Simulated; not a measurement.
**Ni3Ge under pressure**

Theory: DFT PBE, scalar-relativistic, plane waves, PAW. Plane waves to 420 eV; Γ-centred k mesh 12×12×12; Fermi-Dirac smearing of 0.15 eV. No spin polarisation. Phonons by linear response, acoustic sum rule imposed.

The cell, relaxed at this level:
```
Ni Ge
1.0
     3.58043    0.00000    0.00000
     0.00000    3.58043    0.00000
     0.00000    0.00000    3.58043
Ni Ge
3 1
Direct
  0.50000 0.00000 0.50000
  0.00000 0.50000 0.50000
  0.50000 0.50000 0.00000
  0.00000 0.00000 0.00000
```

In a metal, frequencies and elastic constants depend on the k mesh and the smearing, soft modes and shear constants most. Spin polarisation was left out, and a magnetic state may lie lower.

Problem. The cell is relaxed again at 2 and 6 GPa. How do volume, gap and optical modes at Γ (cm⁻¹, counted from the lowest optical one; a degenerate one stands once) change?

Solution.
```tsv
	0 GPa	2 GPa	6 GPa
V/V0	1.000	0.990	0.971
gap (eV)	0.00	0.00	0.00
mode 1	161	165	173
mode 4	180	185	194
mode 7	278	285	297
```

Timing: 3 timed runs behind this (PBE phonon) took 2.2 to 2.3 min of wall time each, on 2 threads of Arm Neoverse V2. Launch command: `dft run input.yaml --threads 2 --pin off --max-ram 7168MiB --backend cpu --events-out ev --progress --plain --runs-dir out`. The hosts were shared, and the program was a development build.
